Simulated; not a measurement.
Crystal: CaSb2.

```
CELL_PARAMETERS angstrom
4.69673 0.00000 0.00000
0.00000 4.27080 0.00000
-2.02930 0.00000 8.76930
ATOMIC_POSITIONS crystal
Sb 0.95001 0.75000 0.38303
Sb 0.04999 0.25000 0.61697
Sb 0.19961 0.75000 0.98053
Sb 0.80039 0.25000 0.01947
Ca 0.59071 0.75000 0.71222
Ca 0.40929 0.25000 0.28778
```

The cell is a database's computed one.

```yaml
Program: an electronic-structure code
Task: relaxation of cell and atoms
Functional: BLYP
Potentials_or_basis: built-in PAW
Cutoff: "420 eV (not typed: the program's choice for these potentials)"
k_mesh: 6 × 6 × 3
Occupations: fermi-dirac, width 0.05 eV
Spin: no spin polarisation
```

At the start: volume 29.32 Å³/atom.

Where does the relaxation end?

It ends after 12 steps and the volume is 31.98 Å³/atom (+9.1 %); space group P2_1/m (No. 11, to 0.05 Å).

Step by step:
| step | energy change (eV) | largest force (eV/Å) | volume (Å³) |
| --- | --- | --- | --- |
| 1 | 0.0000 | 0.3033 | 175.90 |
| 2 | -0.1076 | 0.1431 | 193.11 |
| 3 | -0.1250 | 0.0667 | 189.72 |
| 4 | -0.1263 | 0.0416 | 190.17 |
| 5 | -0.1276 | 0.0206 | 190.03 |
| 6 | -0.1277 | 0.0069 | 190.21 |
| 7 | -0.1280 | 0.0106 | 190.44 |
| 8 | -0.1296 | 0.1122 | 191.85 |
| 9 | -0.1456 | 0.0495 | 192.29 |
| 10 | -0.1508 | 0.0326 | 191.88 |
| 11 | -0.1513 | 0.0066 | 191.86 |
| 12 | -0.1537 | 0.0064 | 191.86 |

Final structure:
```xyz
6
Lattice="4.8714 0.0000 -0.1882 0.0000 4.3328 0.0000 -2.4561 0.0000 9.1847" Properties=species:S:1:pos:R:3 pbc="T T T"
Sb    3.8789    3.2496    3.3824
Sb   -1.4636    1.0832    5.6142
Sb   -1.4771    3.2496    8.9488
Sb    3.8924    1.0832    0.0478
Ca    0.9228    3.2496    6.4957
Ca    1.4926    1.0832    2.5008
```

Caveat: the plane-wave basis is chosen anew once the cell has moved, so the energies of steps on either side of that aren't comparable; the PAW data sets come from PBE, with cores solved anew for the run's functional, which leaves a small shift of forces and pressure.

Time and hardware: the BLYP cell relaxation behind this (6 atoms in its input) took 1.8 min of wall time on 2 threads of AMD EPYC 7R43 (Zen 3), with a peak memory of 0.68 GiB. Command: `dft run input.yaml --threads 2 --pin off --max-ram 5632MiB --backend cpu --events-out ev --progress --plain --runs-dir out`. The host was shared, and the program was a development build.
